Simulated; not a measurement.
# NaHO: relaxation

Aim: for NaHO, relax the crystal.

Computed with an electronic-structure code (DFT PBE+D3(BJ), scalar-relativistic, plane waves, PAW, unless a step's input says otherwise).

## 1. The system as given

It takes space group P2_1/m (No. 11, monoclinic). The conventional cell has a = 3.345 Å, b = 3.445 Å, c = 5.858 Å, α = 90.00°, β = 102.58°, γ = 90.00°. Na (site symmetry m) is surrounded by 5 O at 2.37 to 2.44 Å and 2 H at 2.63 Å. H (site symmetry m) has 1 O at 0.88 Å as nearest neighbours. O (site symmetry m) is surrounded by 1 H at 0.88 Å.

As a file:

```
Na H O
1.0
     3.34500    0.00000    0.00000
     0.00000    3.44500    0.00000
    -1.27549    0.00000    5.71695
Na H O
2 2 2
Direct
  0.68000 0.75000 0.82100
  0.32000 0.25000 0.17900
  0.92700 0.75000 0.38900
  0.07300 0.25000 0.61100
  0.83600 0.75000 0.23600
  0.16400 0.25000 0.76400
```

Source of the structure: the Crystallography Open Database.

## 2. Quick check of gap, pressure and forces

Input file input.yaml:

```yaml
crystal:
  lattice:
    - [3.345, 0.0, 0.0]
    - [0.0, 3.445, 0.0]
    - [-1.2754923347, 0.0, 5.7169518122]
  atoms:
    - { symbol: Na, position: [0.68, 0.75, 0.821] }
    - { symbol: Na, position: [0.32, 0.25, 0.179] }
    - { symbol: H, position: [0.927, 0.75, 0.389] }
    - { symbol: H, position: [0.073, 0.25, 0.611] }
    - { symbol: O, position: [0.836, 0.75, 0.236] }
    - { symbol: O, position: [0.164, 0.25, 0.764] }
basis:
  ecutwfc: 420
kpoints:
  mp_grid: { grid: [6, 6, 4] }
hamiltonian:
  xc: pbe
  dispersion: d3bj
scf:
  occupations: { method: gaussian, width: 0.1 }
output:
  forces: true
  stress: true
  eigenvalues: true
```

Command:

```
dft run input.yaml --threads 2 --pin off --max-ram 5120MiB --backend cpu --events-out ev --progress --plain --runs-dir out
```

Log (excerpt; [...] marks lines left out):

```text
[...]
SCF converged after 6 iterations
Free energy (F): -4142.706382 eV
[...]
E sigma→0 (E₀):  -4142.706382 eV
Fermi energy:    3.199780 eV
[...]
--- Forces (eV/Å), atoms counted from 1 ---
  atom   1  Na    -0.01276887    -0.00000000     0.08603774
  atom   2  Na     0.01276887     0.00000000    -0.08603774
  atom   3  H      0.72581480     0.00000000     5.72952216
  atom   4  H     -0.72581480    -0.00000000    -5.72952216
  atom   5  O     -0.72882179     0.00000000    -5.76536706
  atom   6  O      0.72882179    -0.00000000     5.76536706
[...]
--- Stress (GPa, compression-positive) ---
        0.425692       0.000000       2.644391
        0.000000      -1.855369      -0.000000
        2.644392      -0.000000      22.178143
  P = ⅓ Tr σ = 6.9162 GPa (69.162 kbar)
--- Band table (eV; the first three rows and the last of 56) ---
  k-point 0: bands = ["-47.4280", "-47.4152", "-19.4574", "-19.3971", "-19.3164", "-19.3139", "-19.2772", "-19.2694", "-16.1776", "-15.8294", "-3.6681", "-2.4049", "1.2059", "1.5109", "1.5375", "1.5656", "4.7550", "10.1180", "10.2958", "12.8353", "14.0594"]
[...]
```

Run time: 1.5 s. Hardware: 2 threads of Arm Neoverse V2, shared host; peak memory 0.34 GiB.

The probe gives pressure 6.9 GPa, largest force 5.81 eV/Å, gap on this mesh 3.11 eV. Stress or forces are large, so a loose relaxation on a coarse mesh comes first.

## 3. Rough relaxation on the coarse mesh

input.yaml, as its differences from that of step 2:

```diff
@@ -25 +25,6 @@
   eigenvalues: true
+relax:
+  adjacent_minimum: "off"
+  f_tol: 0.05
+  max_steps: 70
+  cell: { stress_tol: 0.5 }
```

Command:

```
dft run input.yaml --threads 2 --pin off --max-ram 5120MiB --backend cpu --events-out ev --progress --plain --runs-dir out
```

Log:

```text
Warning: RAYON_NUM_THREADS=2 ignored (pool sized by the plan → 2); use --threads N
Engine: dft, aarch64-unknown-linux-gnu
Pseudopotentials: kind: paw
Pseudopotential: Na, paw, valence charge 9, recommended cutoff 420 eV (normal), Na.paw
Pseudopotential: H, paw, valence charge 1, recommended cutoff 420 eV (normal), H.paw
Pseudopotential: O, paw, valence charge 6, recommended cutoff 420 eV (normal), O.paw
Functional definition: PBE
  parameter kappa = 0.804
  parameter beta = 0.06672455060314922
  exchange = pbe_x(kappa = kappa, mu = beta*pi^2/3)
  correlation = pbe_c(beta = beta)
Crystal: 6 atoms, lattice volume = 65.879 Å³
Basis set: ecut = 420 eV, 1297 PW (Γ), exchange–correlation on 48×48×80 points (8 copies of the dense FFT grid, shifted against one another)
Bands: 22, of which v1, the nominal top of the filled ones, is band 16 counted from 1 (15 counted from 0)
Symmetry: 4 space group operations
Space group: P21/m (ITA 11), of the structure as read, at distance tolerance 4.0e-5 Å
k-points: 56 of 144
Non-local potential: Na, projectors of the file, l = 0: 3, l = 1: 2, l = 2: 1
Non-local potential: H, projectors of the file, l = 0: 2, l = 1: 1
Non-local potential: O, projectors of the file, l = 0: 2, l = 1: 2, l = 2: 1
PAW form: soft (Blöchl's): semilocal exchange-correlation on the pseudo side does not see the compensation charge
PAW one-centre angular grid: Na, 110 points (default); XC on 64 Gauss nodes
PAW one-centre angular grid: H, 110 points (default); XC on 64 Gauss nodes
PAW one-centre angular grid: O, 110 points (default); XC on 64 Gauss nodes
Initial density: superposition of atomic densities (neutral atoms: chi_scale 0, normalization atom), corrected by the library's trained network
Initial wavefunctions: pseudopotential atomic-orbital guess
Functional: x = pbe(κ = 0.804, μ = 0.2195149727645171), c = pbe(β = 0.06672455060314922)
SCF iter   1: F=—  HF=-4142.709844 eV  |F-HF|=—  |Δ(HF+E_count)|=         —  Δρ=1.18e-3  dr2=3.40e-4  ethr=1.77e-3  ⟨swp⟩=5.5  Hψ=5722  notcnv=0  defer=7
preconditioner: auto → none  [insulator: Δε(μ)=3.117 eV  Ē_g=21.986 eV  σ=0.100 eV  W_gap=1.00  n_scr=16 (ndim 8)  ℏωp=24.2 eV  f_vac=0.127  D(μ)=0.00/eV (n_scr^D=0)  ε∞_Penn≈2.2]
SCF iter   2: F=—  HF=-4142.706255 eV  |F-HF|=—  |Δ(HF+E_count)|=   3.59e-3  Δρ=6.09e-4  dr2=1.01e-4  ethr=1.06e-6  ⟨swp⟩=2.3  Hψ=2582  notcnv=0  defer=8
SCF iter   3: F=—  HF=-4142.706397 eV  |F-HF|=—  |Δ(HF+E_count)|=   1.42e-4  Δρ=3.32e-4  dr2=5.03e-5  ethr=3.15e-7  ⟨swp⟩=2.0  Hψ=1931  notcnv=0  defer=8
SCF iter   4: F=—  HF=-4142.706383 eV  |F-HF|=—  |Δ(HF+E_count)|=   1.43e-5  Δρ=8.36e-5  dr2=2.71e-6  ethr=1.57e-7  ⟨swp⟩=2.1  Hψ=1937  notcnv=0  defer=8
SCF iter   5: F=—  HF=-4142.706382 eV  |F-HF|=—  |Δ(HF+E_count)|=   7.63e-7  Δρ=2.61e-5  dr2=1.27e-7  ethr=8.48e-9  ⟨swp⟩=3.2  Hψ=2166  notcnv=0  defer=8
SCF iter   6: F=-4142.706382 eV  HF=-4142.706382 eV  |F-HF|=1.13e-8  |Δ(HF+E_count)|=   1.16e-7  Δρ=5.56e-6  dr2=6.62e-9  ethr=3.13e-10  ⟨swp⟩=7.6  Hψ=4986  notcnv=0
SCF 1 converged in 6 iterations: F = -4142.706382 eV  dr2 = 6.62e-9
relax step   1: F+E_penalty+E_count = -4142.70638216 eV  Δ(F+E_penalty+E_count) = +0.000e0 eV  max|allowed force component| = 5.765e0 eV/Å  Δτ_max = 0.0000 Å  P = +6.916 GPa  Ω = 65.879 Å³  (6 SCF iters, dr2 threshold 1.00e-7 eV, accepted)
Crystal: 6 atoms, lattice volume = 63.176 Å³
Basis set: ecut = 420 eV, 1227 PW (Γ), exchange–correlation on 48×48×80 points (8 copies of the dense FFT grid, shifted against one another)
Initial density: handed on by an earlier stage of this run
Initial wavefunctions: those handed on with the density
iter 1 solved again at ethr=7.45e-4 eV; its pass at ethr=3.10e-3 eV (dr2=2.38e-1 eV) is discarded
SCF iter   1: F=—  HF=-4143.207083 eV  |F-HF|=—  |Δ(HF+E_count)|=         —  Δρ=3.05e-2  dr2=2.50e-1  ethr=7.45e-4  ⟨swp⟩=1.1  Hψ=6633  notcnv=0
preconditioner: auto → none  [insulator: Δε(μ)=2.897 eV  Ē_g=21.822 eV  σ=0.100 eV  W_gap=1.00  n_scr=14 (ndim 8)  ℏωp=24.7 eV  f_vac=0.094  D(μ)=0.00/eV (n_scr^D=0)  ε∞_Penn≈2.3]
SCF iter   2: F=—  HF=-4143.185295 eV  |F-HF|=—  |Δ(HF+E_count)|=   2.18e-2  Δρ=1.57e-2  dr2=7.98e-2  ethr=7.45e-4  ⟨swp⟩=2.0  Hψ=2047  notcnv=0  defer=1
SCF iter   3: F=—  HF=-4143.170730 eV  |F-HF|=—  |Δ(HF+E_count)|=   1.46e-2  Δρ=7.74e-3  dr2=8.63e-3  ethr=2.50e-4  ⟨swp⟩=2.0  Hψ=1939  notcnv=0  defer=1
SCF iter   4: F=—  HF=-4143.173047 eV  |F-HF|=—  |Δ(HF+E_count)|=   2.32e-3  Δρ=1.62e-3  dr2=3.73e-4  ethr=2.70e-5  ⟨swp⟩=1.1  Hψ=1251  notcnv=0  defer=1
SCF iter   5: F=—  HF=-4143.173540 eV  |F-HF|=—  |Δ(HF+E_count)|=   4.92e-4  Δρ=2.38e-4  dr2=1.67e-5  ethr=1.17e-6  ⟨swp⟩=2.0  Hψ=1616  notcnv=0  defer=1
SCF iter   6: F=-4143.173545 eV  HF=-4143.173545 eV  |F-HF|=2.11e-7  |Δ(HF+E_count)|=   5.27e-6  Δρ=4.33e-5  dr2=5.28e-7  ethr=1.87e-9  ⟨swp⟩=5.1  Hψ=6106  notcnv=0
SCF 2 converged in 6 iterations: F = -4143.173545 eV  dr2 = 5.28e-7
relax step   2: F+E_penalty+E_count = -4143.17354514 eV  Δ(F+E_penalty+E_count) = -4.672e-1 eV  max|allowed force component| = 1.259e0 eV/Å  Δτ_max = 0.1443 Å  P = +1.425 GPa  Ω = 63.176 Å³  energy of the carried Pulay correction = +8.336e-3 eV  (6 SCF iters, dr2 threshold 6.00e-7 eV, accepted)
Crystal: 6 atoms, lattice volume = 63.418 Å³
Basis set: ecut = 420 eV, 1231 PW (Γ), exchange–correlation on 48×48×80 points (8 copies of the dense FFT grid, shifted against one another)
iter 1 solved again at ethr=3.60e-5 eV; its pass at ethr=3.10e-3 eV (dr2=1.15e-2 eV) is discarded
SCF iter   1: F=—  HF=-4143.199686 eV  |F-HF|=—  |Δ(HF+E_count)|=         —  Δρ=7.78e-3  dr2=1.11e-2  ethr=3.60e-5  ⟨swp⟩=1.3  Hψ=6188  notcnv=0
preconditioner: auto → none  [insulator: Δε(μ)=3.041 eV  Ē_g=21.815 eV  σ=0.100 eV  W_gap=1.00  n_scr=14 (ndim 8)  ℏωp=24.7 eV  f_vac=0.105  D(μ)=0.00/eV (n_scr^D=0)  ε∞_Penn≈2.3]
SCF iter   2: F=—  HF=-4143.199869 eV  |F-HF|=—  |Δ(HF+E_count)|=   1.83e-4  Δρ=3.83e-3  dr2=2.94e-3  ethr=3.46e-5  ⟨swp⟩=2.0  Hψ=1655  notcnv=0
SCF iter   3: F=—  HF=-4143.199993 eV  |F-HF|=—  |Δ(HF+E_count)|=   1.24e-4  Δρ=2.01e-3  dr2=7.58e-4  ethr=9.18e-6  ⟨swp⟩=2.0  Hψ=1647  notcnv=0
SCF iter   4: F=—  HF=-4143.200119 eV  |F-HF|=—  |Δ(HF+E_count)|=   1.26e-4  Δρ=2.58e-4  dr2=1.31e-5  ethr=2.37e-6  ⟨swp⟩=2.0  Hψ=1587  notcnv=0
SCF iter   5: F=—  HF=-4143.200189 eV  |F-HF|=—  |Δ(HF+E_count)|=   7.04e-5  Δρ=6.66e-5  dr2=1.15e-6  ethr=4.10e-8  ⟨swp⟩=2.1  Hψ=2024  notcnv=0
SCF iter   6: F=-4143.200190 eV  HF=-4143.200190 eV  |F-HF|=1.63e-8  |Δ(HF+E_count)|=   6.09e-7  Δρ=1.11e-5  dr2=4.53e-8  ethr=1.87e-9  ⟨swp⟩=5.3  Hψ=5231  notcnv=0
SCF 3 converged in 6 iterations: F = -4143.200190 eV  dr2 = 4.53e-8
relax step   3: F+E_penalty+E_count = -4143.20018966 eV  Δ(F+E_penalty+E_count) = -2.664e-2 eV  max|allowed force component| = 2.967e-1 eV/Å  Δτ_max = 0.0456 Å  P = +0.195 GPa  Ω = 63.418 Å³  energy of the carried Pulay correction = +7.574e-3 eV  (6 SCF iters, dr2 threshold 6.00e-7 eV, accepted)
Crystal: 6 atoms, lattice volume = 62.650 Å³
Basis set: ecut = 420 eV, 1223 PW (Γ), exchange–correlation on 48×48×80 points (8 copies of the dense FFT grid, shifted against one another)
iter 1 solved again at ethr=1.72e-5 eV; its pass at ethr=3.10e-3 eV (dr2=5.50e-3 eV) is discarded
SCF iter   1: F=—  HF=-4143.207029 eV  |F-HF|=—  |Δ(HF+E_count)|=         —  Δρ=6.09e-3  dr2=6.02e-3  ethr=1.72e-5  ⟨swp⟩=2.0  Hψ=6665  notcnv=0
preconditioner: auto → none  [insulator: Δε(μ)=3.091 eV  Ē_g=21.842 eV  σ=0.100 eV  W_gap=1.00  n_scr=14 (ndim 8)  ℏωp=24.8 eV  f_vac=0.094  D(μ)=0.00/eV (n_scr^D=0)  ε∞_Penn≈2.3]
SCF iter   2: F=—  HF=-4143.207332 eV  |F-HF|=—  |Δ(HF+E_count)|=   3.03e-4  Δρ=3.01e-3  dr2=1.54e-3  ethr=1.72e-5  ⟨swp⟩=2.1  Hψ=1622  notcnv=0
SCF iter   3: F=—  HF=-4143.207542 eV  |F-HF|=—  |Δ(HF+E_count)|=   2.10e-4  Δρ=1.47e-3  dr2=5.24e-4  ethr=4.80e-6  ⟨swp⟩=2.0  Hψ=1679  notcnv=0
SCF iter   4: F=—  HF=-4143.207662 eV  |F-HF|=—  |Δ(HF+E_count)|=   1.20e-4  Δρ=1.57e-4  dr2=5.27e-6  ethr=1.64e-6  ⟨swp⟩=2.0  Hψ=1579  notcnv=0
SCF iter   5: F=-4143.207666 eV  HF=-4143.207666 eV  |F-HF|=1.12e-7  |Δ(HF+E_count)|=   4.05e-6  Δρ=2.86e-5  dr2=4.26e-7  ethr=1.87e-9  ⟨swp⟩=6.9  Hψ=5709  notcnv=0
SCF 4 converged in 5 iterations: F = -4143.207666 eV  dr2 = 4.26e-7
relax step   4: F+E_penalty+E_count = -4143.20766603 eV  Δ(F+E_penalty+E_count) = -7.476e-3 eV  max|allowed force component| = 4.122e-2 eV/Å  Δτ_max = 0.0368 Å  P = -0.042 GPa  Ω = 62.650 Å³  energy of the carried Pulay correction = +9.999e-3 eV  (5 SCF iters, dr2 threshold 6.00e-7 eV, accepted)
Initial wavefunctions: pseudopotential atomic-orbital guess (no wavefunctions were taken with the density)
iter 1 solved again at ethr=3.96e-8 eV; its pass at ethr=3.10e-3 eV (dr2=1.27e-5 eV) is discarded
SCF iter   1: F=—  HF=-4143.201507 eV  |F-HF|=—  |Δ(HF+E_count)|=         —  Δρ=3.92e-4  dr2=1.03e-5  ethr=3.96e-8  ⟨swp⟩=3.5  Hψ=8835  notcnv=0
preconditioner: auto → none  [insulator: Δε(μ)=3.126 eV  Ē_g=21.855 eV  σ=0.100 eV  W_gap=1.00  n_scr=14 (ndim 8)  ℏωp=24.8 eV  f_vac=0.096  D(μ)=0.00/eV (n_scr^D=0)  ε∞_Penn≈2.3]
SCF iter   2: F=—  HF=-4143.202191 eV  |F-HF|=—  |Δ(HF+E_count)|=   6.84e-4  Δρ=1.88e-4  dr2=2.82e-6  ethr=3.21e-8  ⟨swp⟩=2.1  Hψ=2118  notcnv=0
SCF iter   3: F=—  HF=-4143.202357 eV  |F-HF|=—  |Δ(HF+E_count)|=   1.66e-4  Δρ=7.72e-5  dr2=9.71e-7  ethr=8.81e-9  ⟨swp⟩=2.0  Hψ=1670  notcnv=0
SCF iter   4: F=—  HF=-4143.202379 eV  |F-HF|=—  |Δ(HF+E_count)|=   2.19e-5  Δρ=1.32e-5  dr2=6.59e-8  ethr=3.03e-9  ⟨swp⟩=2.0  Hψ=1680  notcnv=0
SCF iter   5: F=-4143.202379 eV  HF=-4143.202379 eV  |F-HF|=2.69e-8  |Δ(HF+E_count)|=   2.85e-7  Δρ=3.73e-6  dr2=2.34e-9  ethr=1.87e-11  ⟨swp⟩=3.1  Hψ=4704  notcnv=0
SCF 5 converged in 5 iterations: F = -4143.202379 eV  dr2 = 2.34e-9
relax step   5: F+E_penalty+E_count = -4143.20237893 eV  Δ(F+E_penalty+E_count) = +5.287e-3 eV  max|allowed force component| = 4.344e-2 eV/Å  Δτ_max = 0.0000 Å  P = -0.202 GPa  Ω = 62.650 Å³  stress off target by 6.54e-1 GPa  SCF on the basis re-selected at this cell (its energy is not comparable with the rows above)  (5 SCF iters)
basis re-selected at this cell: Δ(F+E_penalty+E_count) = +5.287e-3 eV, ΔP = -0.160 GPa vs the last step (what re-selecting the basis moved, of the pressure what is left beyond the Pulay correction that the steps carried, after the strain that the cell walked since its last selection, with what the two solves' SCF thresholds leave and, on support functions, any second-order correction that the steps lacked; it is no measure of the basis error at this ecutwfc). This SCF's stress stands 6.54e-1 GPa from its target on what of the cell is left free (relax.cell.stress_tol is 5.00e-1 GPa) and its largest allowed force component is 4.34e-2 eV/Å (relax.f_tol is 5.00e-2 eV/Å): not within both, so this SCF does not close the relaxation
Crystal: 6 atoms, lattice volume = 61.804 Å³
Basis set: ecut = 420 eV, 1213 PW (Γ), exchange–correlation on 48×48×80 points (8 copies of the dense FFT grid, shifted against one another)
iter 1 solved again at ethr=9.70e-6 eV; its pass at ethr=3.10e-3 eV (dr2=3.10e-3 eV) is discarded
SCF iter   1: F=—  HF=-4143.206262 eV  |F-HF|=—  |Δ(HF+E_count)|=         —  Δρ=4.70e-3  dr2=3.53e-3  ethr=9.70e-6  ⟨swp⟩=2.1  Hψ=6471  notcnv=0
preconditioner: auto → none  [insulator: Δε(μ)=3.148 eV  Ē_g=21.906 eV  σ=0.100 eV  W_gap=1.00  n_scr=14 (ndim 8)  ℏωp=25.0 eV  f_vac=0.088  D(μ)=0.00/eV (n_scr^D=0)  ε∞_Penn≈2.3]
SCF iter   2: F=—  HF=-4143.206525 eV  |F-HF|=—  |Δ(HF+E_count)|=   2.64e-4  Δρ=2.28e-3  dr2=8.02e-4  ethr=9.70e-6  ⟨swp⟩=2.4  Hψ=1830  notcnv=0
SCF iter   3: F=—  HF=-4143.206836 eV  |F-HF|=—  |Δ(HF+E_count)|=   3.11e-4  Δρ=1.10e-3  dr2=4.69e-4  ethr=2.51e-6  ⟨swp⟩=2.0  Hψ=1680  notcnv=0
SCF iter   4: F=—  HF=-4143.206864 eV  |F-HF|=—  |Δ(HF+E_count)|=   2.75e-5  Δρ=1.49e-4  dr2=5.36e-6  ethr=1.47e-6  ⟨swp⟩=2.0  Hψ=1617  notcnv=0
SCF iter   5: F=-4143.206867 eV  HF=-4143.206867 eV  |F-HF|=7.67e-9  |Δ(HF+E_count)|=   3.11e-6  Δρ=2.96e-5  dr2=4.13e-7  ethr=1.87e-9  ⟨swp⟩=4.0  Hψ=5788  notcnv=0
SCF 6 converged in 5 iterations: F = -4143.206867 eV  dr2 = 4.13e-7
relax step   6: F+E_penalty+E_count = -4143.20686677 eV  Δ(F+E_penalty+E_count) = -4.488e-3 eV  max|allowed force component| = 2.402e-2 eV/Å  Δτ_max = 0.0292 Å  P = -0.004 GPa  Ω = 61.804 Å³  energy of the carried Pulay correction = +2.106e-3 eV  (5 SCF iters, dr2 threshold 6.00e-7 eV, accepted)
iter 1 solved again at ethr=3.19e-8 eV; its pass at ethr=3.10e-3 eV (dr2=1.02e-5 eV) is discarded
SCF iter   1: F=—  HF=-4143.204913 eV  |F-HF|=—  |Δ(HF+E_count)|=         —  Δρ=1.36e-4  dr2=1.90e-6  ethr=3.19e-8  ⟨swp⟩=3.7  Hψ=9079  notcnv=0
preconditioner: auto → none  [insulator: Δε(μ)=3.173 eV  Ē_g=21.912 eV  σ=0.100 eV  W_gap=1.00  n_scr=14 (ndim 8)  ℏωp=25.0 eV  f_vac=0.091  D(μ)=0.00/eV (n_scr^D=0)  ε∞_Penn≈2.3]
SCF iter   2: F=—  HF=-4143.205073 eV  |F-HF|=—  |Δ(HF+E_count)|=   1.61e-4  Δρ=6.31e-5  dr2=5.33e-7  ethr=5.94e-9  ⟨swp⟩=2.0  Hψ=2128  notcnv=0
SCF iter   3: F=—  HF=-4143.205086 eV  |F-HF|=—  |Δ(HF+E_count)|=   1.24e-5  Δρ=3.24e-5  dr2=1.10e-7  ethr=1.66e-9  ⟨swp⟩=2.0  Hψ=1624  notcnv=0
SCF iter   4: F=—  HF=-4143.205089 eV  |F-HF|=—  |Δ(HF+E_count)|=   3.56e-6  Δρ=7.61e-6  dr2=2.26e-8  ethr=3.44e-10  ⟨swp⟩=2.0  Hψ=1680  notcnv=0
SCF iter   5: F=-4143.205089 eV  HF=-4143.205089 eV  |F-HF|=2.27e-9  |Δ(HF+E_count)|=   1.08e-7  Δρ=1.42e-6  dr2=5.80e-10  ethr=1.87e-11  ⟨swp⟩=4.5  Hψ=3835  notcnv=0
SCF 7 converged in 5 iterations: F = -4143.205089 eV  dr2 = 5.80e-10
relax step   7: F+E_penalty+E_count = -4143.20508946 eV  Δ(F+E_penalty+E_count) = +1.777e-3 eV  max|allowed force component| = 2.319e-2 eV/Å  Δτ_max = 0.0000 Å  P = -0.032 GPa  Ω = 61.804 Å³  stress off target by 2.83e-1 GPa  SCF on the basis re-selected at this cell (its energy is not comparable with the rows above)  (5 SCF iters)
basis re-selected at this cell: Δ(F+E_penalty+E_count) = +1.777e-3 eV, ΔP = -0.028 GPa vs the last step (what re-selecting the basis moved, of the pressure what is left beyond the Pulay correction that the steps carried, after the strain that the cell walked since its last selection, with what the two solves' SCF thresholds leave and, on support functions, any second-order correction that the steps lacked; it is no measure of the basis error at this ecutwfc). This SCF's stress stands 2.83e-1 GPa from its target on what of the cell is left free (relax.cell.stress_tol is 5.00e-1 GPa) and its largest allowed force component is 2.32e-2 eV/Å (relax.f_tol is 5.00e-2 eV/Å): within both
SCF converged after 5 iterations
Free energy (F): -4143.205089 eV
Harris-Foulkes:  -4143.205089 eV  (|F-HF|=2.27e-9)
Internal energy: -4143.205089 eV  (E = F + TS)
E sigma→0 (E₀):  -4143.205089 eV
Fermi energy:    3.762210 eV
--- Per-component energies (eV) ---
  E_band       = -472.040500
  E_kinetic    = 623.365305
  E_local      = -3280.053445  (includes V_loc(G=0)·N_el)
  E_nonlocal   = 330.333256
  E_hartree    = 1160.577382
  E_xc         = -245.646499
  E_vxc        = -314.378663  (∫ρ·V_xc dr)
  E_paw        = -843.831231  (= ΣΔE_a)
  E_vpaw       = -152.464047  (= ΣTr[D̂ρ^β])
  E_aug_tail   = 0.002470  (compensation charges beyond the density's cutoff)
  E_ewald      = -1887.129300
  E_disp       = -0.823027  (pairwise vdW)
  E_smearing   = -0.000000  (= −TS)
  E_closure    = -0.000000  (closes the sum)
  Σ components = -4143.205089   (vs F -4143.205089, Δ=0.00e0)
--- Forces (eV/Å), atoms counted from 1 ---
  atom   1  Na     0.00277869    -0.00000000     0.01556735
  atom   2  Na    -0.00277869     0.00000000    -0.01556735
  atom   3  H     -0.00113255     0.00000000    -0.02318890
  atom   4  H      0.00113255    -0.00000000     0.02318890
  atom   5  O     -0.00600581     0.00000000     0.01449640
  atom   6  O      0.00600581    -0.00000000    -0.01449640
  max |Σ_I F_I| component: 8.67e-19 eV/Å
--- Stress (GPa, compression-positive) ---
        0.130447       0.000000      -0.034034
        0.000000       0.053870       0.000000
       -0.034032       0.000000      -0.280444
  P = ⅓ Tr σ = -0.0320 GPa (-0.320 kbar)
--- Band table (eV; the first three rows and the last of 56) ---
  k-point 0: bands = ["-46.9259", "-46.9105", "-18.9636", "-18.8892", "-18.8183", "-18.8164", "-18.7713", "-18.7661", "-15.2710", "-14.6607", "-3.2854", "-1.4979", "1.6650", "1.8926", "1.9543", "2.1756", "5.3488", "10.9182", "11.1718", "13.2307", "13.7033", "16.4501"]
  k-point 1: bands = ["-46.9257", "-46.9107", "-18.9584", "-18.9008", "-18.8191", "-18.8153", "-18.7706", "-18.7672", "-15.2169", "-14.7073", "-3.1126", "-1.8020", "1.7208", "1.7882", "2.0592", "2.1094", "5.8731", "9.7539", "11.8190", "12.9931", "14.6185", "15.6031"]
  k-point 2: bands = ["-46.9254", "-46.9110", "-18.9499", "-18.9155", "-18.8198", "-18.8142", "-18.7698", "-18.7683", "-15.1504", "-14.7665", "-2.8128", "-2.2242", "1.7352", "1.8077", "2.0121", "2.1140", "6.5975", "8.7938", "12.2891", "12.7263", "14.7999", "15.7315"]
  k-point 55: bands = ["-46.9127", "-46.9127", "-18.9130", "-18.9130", "-18.8803", "-18.8803", "-18.8079", "-18.8079", "-14.7689", "-14.7689", "-2.2621", "-2.2621", "0.7805", "0.7805", "1.1787", "1.1787", "10.6638", "10.6638", "11.2555", "11.2555", "12.8140", "12.8140"]
--- Relaxed structure (5 steps of the walk, 5 accepted, 2 SCFs on fresh bases) ---
  F+E_penalty+E_count = -4143.20508946 eV   max|allowed force component| = 2.319e-2 eV/Å   (the final SCF, on the basis selected at the relaxed cell)
  cell:  # Å, volume = 61.8040 Å³
    - [3.3840516225726347, -3.3497002255291955e-33, -0.07639325387763225]
    - [-3.203423544743221e-33, 3.377954911358529, 1.3142250439972187e-33]
    - [-1.4209472215294698, 3.4582312532228544e-33, 5.438694257938877]
  atoms:
    - { symbol: Na, position: [0.6686069586189552, 0.75, 0.8153018202967814] }
    - { symbol: Na, position: [0.33139304138104453, 0.25, 0.18469817970321853] }
    - { symbol: H, position: [0.9729421376558448, 0.75, 0.42124475141265255] }
    - { symbol: H, position: [0.02705786234415508, 0.25, 0.5787552485873474] }
    - { symbol: O, position: [0.8509700882701341, 0.75, 0.2434931002103248] }
    - { symbol: O, position: [0.14902991172986588, 0.25, 0.7565068997896753] }
```

Run time: 13 s. Hardware: 2 threads of Arm Neoverse V2, shared host; peak memory 0.36 GiB.

Relaxation path:

| step | E - E(step 1) (eV/cell) | largest force component (eV/Å) | pressure (GPa) | volume (Å³) |
| --- | --- | --- | --- | --- |
| 1 | 0.0000 | 5.7654 | 6.92 | 65.88 |
| 2 | -0.4672 | 1.2589 | 1.43 | 63.18 |
| 3 | -0.4938 | 0.2967 | 0.20 | 63.42 |
| 4 | -0.5013 | 0.0412 | -0.04 | 62.65 |
| 5 | -0.4960 | 0.0434 | -0.20 | 62.65 |
| 6 | -0.5005 | 0.0240 | 0.00 | 61.80 |
| 7 | -0.4987 | 0.0232 | -0.03 | 61.80 |

Step 1 is the start. Steps 5, 7 each repeat the geometry before them on a plane-wave basis chosen anew, so the energy can jump there without any move.

|  | before | after | change |
| --- | --- | --- | --- |
| a (Å) | 3.345 | 3.385 | +1.2 % |
| b (Å) | 3.445 | 3.378 | -1.9 % |
| c (Å) | 5.858 | 5.621 | -4.0 % |
| β (°) | 102.58 | 105.94 | +3.3 % |
| volume (Å³/atom) | 10.98 | 10.30 | -6.2 % |
| shortest distance (Å) | 0.881 | 0.971 | +10.1 % |
| space group (0.01 Å) | P2_1/m | P2_1/m | same |

Forces and stress were held to the start's 4 operations: a distortion of lower symmetry was not tested.

(Continued in part 2 of 2.)
